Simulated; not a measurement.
TaC under changes of volume

One of the cells (10.985 Å³/atom); the others are scaled copies at fixed shape and fractional positions:

```
CELL_PARAMETERS angstrom
0.00000 2.22300 2.22300
2.22300 0.00000 2.22300
2.22300 2.22300 0.00000
ATOMIC_POSITIONS crystal
Ta 0.00000 0.00000 0.00000
C 0.50000 0.50000 0.50000
```

* Program: an electronic-structure code
* Functional: PBEsol
* Potentials or basis: all-electron LAPW, scalar-relativistic
* Cutoff: 357 eV (chosen from the basis error)
* Basis error allowed: 0.0005 eV/atom
* k mesh: 10 × 10 × 10
* Occupations: fermi-dirac, width 0.05 eV
* Spin: no spin polarisation

```csv
volume (Å³/atom),energy over the lowest point (meV/atom),pressure (GPa)
10.326,38.79,21.8
10.546,14.93,13.2
10.766,2.38,5.3
10.985,0.00,-1.7
11.205,6.81,-8.1
11.425,?,?
11.645,44.44,-19.0
```

Q: What does the run at 11.425 Å³/atom give?

A: Energy over the lowest point 21.89 meV/atom; pressure -13.8 GPa.

Worked out: A Birch-Murnaghan fit of order 3 (a polynomial in V^(-2/3)) to the other rows has its minimum at 10.93 Å³/atom with B0 = V·E''(V) = 341 GPa and B' = 4.2. It gives 21.88 meV/atom at 11.425 Å³/atom, against the run's 21.89, and -dE/dV = -13.8 GPa, against -13.8.

Energies are extrapolated to zero smearing.

Run times: 7 timed runs behind this (PBEsol single point; inputs of 2 atoms) took 11 to 13 s of wall time each (median 12 s), on one thread of Arm Neoverse V2. Launch command: `dft run input.yaml --threads 1 --pin off --max-ram 3072MiB --backend cpu --events-out ev --progress --plain --runs-dir out`. The hosts were shared with other jobs. The program was a development build.
